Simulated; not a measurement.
## YOF: how much site disorder can heat buy?

All numbers below come from DFT PBE, scalar-relativistic, plane waves, PAW.

Cutoff 420 eV; k points 3×3×3 on the computed 24-atom cell (Γ-centred); Gaussian smearing, width 0.02 eV; no spin polarisation.

The ordered crystal (R-3m, 13.41 Å³/atom, a gap on the mesh of 4.98 eV), relaxed at this level:

Space group R-3m:H (No. 166). a = 3.820 Å, b = 3.820 Å, c = 19.109 Å, α = 90.00°, β = 90.00°, γ = 120.00°
| atom | site | symmetry | x | y | z |
| --- | --- | --- | --- | --- | --- |
| Y | 6c | 3m | 0.3333 | 0.6667 | 0.9075 |
| O | 6c | 3m | 0.3333 | 0.6667 | 0.7885 |
| F | 6c | 3m | 0.6667 | 0.3333 | 0.7034 |

The crystal stands on its own mesh of 6×6×6. The changed cells were relaxed on coarser meshes and computed once more on meshes like the one named, which can leave forces up to 0.25 eV/Å.

In a supercell of 24 atoms, with 8 F and 8 O sites, pairs of F and O were exchanged at random and each cell relaxed without symmetry:

| pairs | E − E(crystal) (eV a cell) | per pair (eV) | gap on mesh (eV) |
| --- | --- | --- | --- |
| 1 | 0.17 | 0.17 | 5.07 |
| 2 | 0.89 | 0.44 | 4.75 |
| 4 | 1.67 | 0.42 | 4.57 |

Problem. Estimate the equilibrium share of O on F sites against temperature.

Solution. For dilute pairs, mass action gives x_A x_B = exp(−ΔE/k_BT) for the shares of wrong atoms on the two sublattices. Equal numbers of wrong atoms make x on the F sites √(8/8) exp(−ΔE/2k_BT). With ΔE = 0.17 eV from the most dilute cell: over 0.1 (no longer dilute) at 600 K, over 0.1 (no longer dilute) at 1000 K, over 0.1 (no longer dilute) at 1500 K. One per cent is reached near 210 K, so disorder frozen in from such temperatures can matter, if the crystal still stands there. One draw in a small cell holds the two wrong atoms close to each other and to their images, while the law wants them far apart, so ΔE is uncertain by tenths of an eV, in stiff covalent crystals by an eV or more; vibrations are left out.

Problem. Do the pairs interact, and at what temperature would the most disordered cell pay for itself?

Solution. The cost per pair goes from 0.17 to 0.42 eV, so they raise each other's cost. Choosing 4 of 8 and 4 of 8 sites gives ln Ω = 8.5, so energy and entropy balance at T = ΔE/(k_B ln Ω) = 1.67 eV / (8.5 k_B) ≈ 2300 K; a small cell undercounts Ω and short-range order lowers the energy, while the ordered crystal gains entropy from its own antisites, so this gives only the scale of a transition.

The gap is read on a mesh, which can miss the band edges, so it can be too wide.

Cost: 6 runs of about 12 core-minutes in all (earlier runs that led there not counted), on AMD EPYC 7R43 (Zen 3) (shared hosts).